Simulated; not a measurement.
Electronic bands of the TaAs2 (0 0 1) slab, simulated with the program.

Miller indices refer to the conventional cell of C2/m (No. 12), a = 9.436 Å, b = 3.419 Å, c = 7.840 Å, α = 90.00°, β = 119.71°, γ = 90.00°.

The slab has 12 planes, was cut to end in As at the top (+c) and As at the bottom, and its atoms stand where a relaxation without spin-orbit coupling left them. Listed are levels within 1.2 eV of the Fermi level, the 22 nearest at most. Weights are Löwdin projections on the datasets' atomic orbitals, as shares of the full norm: they are low for levels that spill into the vacuum or into shells that a dataset lacks. Two planes next to each face count as outer, 4 of 12 in all, so a level spread evenly over the slab has a weight near 0.33.

```
CELL_PARAMETERS angstrom
3.41905 0.00000 0.00000
-1.70953 4.71793 0.00000
0.00000 0.00000 28.24269
ATOMIC_POSITIONS crystal
As 0.14816 0.29737 0.28004
Ta 0.49465 0.98951 0.33244
As 0.77749 0.55474 0.35083
As 0.05108 0.10272 0.40527
Ta 0.33625 0.67276 0.42670
As 0.74712 0.49417 0.49281
As 0.48830 0.97666 0.50719
Ta 0.89916 0.79807 0.57330
As 0.18433 0.36811 0.59473
As 0.45792 0.91609 0.64917
Ta 0.74076 0.48132 0.66756
As 0.08726 0.17346 0.71996
```

The calculation used DFT PBE, scalar-relativistic, plane waves, PAW.

Settings: cutoff 420 eV, Γ-centred mesh 11×8×1 on the computed 12-atom cell, Gaussian smearing of 0.10 eV; no spin polarisation. The cell repeats along c with a dipole correction in the vacuum.

Command
```bash
dft run input.yaml --threads 4 --pin off --max-ram 9216MiB --backend cpu --events-out ev --progress --plain --runs-dir out
```

3.6 min on 4 threads of Arm Neoverse V2 (shared host), peak memory 3 GiB

Levels at k1 (0.500, 0.000), in eV from the Fermi level, with weights (averaged over levels within 1.5 meV, which needn't be degenerate by symmetry):
```json
{"level": "-1.184", "outer two planes of both faces": "0.36"}
{"level": "-0.921", "outer two planes of both faces": "0.14"}
{"level": "-0.635", "outer two planes of both faces": "0.66"}
{"level": "-0.314", "outer two planes of both faces": "0.74"}
{"level": "1.018", "outer two planes of both faces": "0.50"}
{"level": "1.098", "outer two planes of both faces": "0.62"}
```

Levels at Γ (0.000, 0.000), in eV from the Fermi level, with weights (averaged over levels within 1.5 meV, which needn't be degenerate by symmetry):
```tsv
level	outer two planes of both faces
-1.010	0.22
-1.001	0.24
-0.786	0.36
0.051	0.74
0.127	0.76
0.179	0.42
1.060	0.40
1.140	0.64
```

Levels at k2 (0.000, 0.500), in eV from the Fermi level, with weights (averaged over levels within 1.5 meV, which needn't be degenerate by symmetry):
```
 level  levels within 1.5 meV  outer two planes of both faces
-1.171                      1                            0.28
-0.916                      1                            0.52
-0.796                      1                            0.60
-0.745                      1                            0.42
-0.373                      1                            0.50
-0.290                      1                            0.66
-0.168                      1                            0.42
-0.115                      1                            0.66
-0.004                      1                            0.50
 0.071                      1                            0.22
 0.602                      1                            0.20
 1.112                      2                            0.38
```

Bands cross the Fermi level. 9 of the listed levels have a weight of 0.6 or more on the outer planes; the nearest to the Fermi level is at 0.05 eV at Γ. The work function of the top face is 4.98 eV. In a slab this thin the states of the two faces can couple and split. Spin-orbit coupling is left out, which matters for the bands of heavy elements.
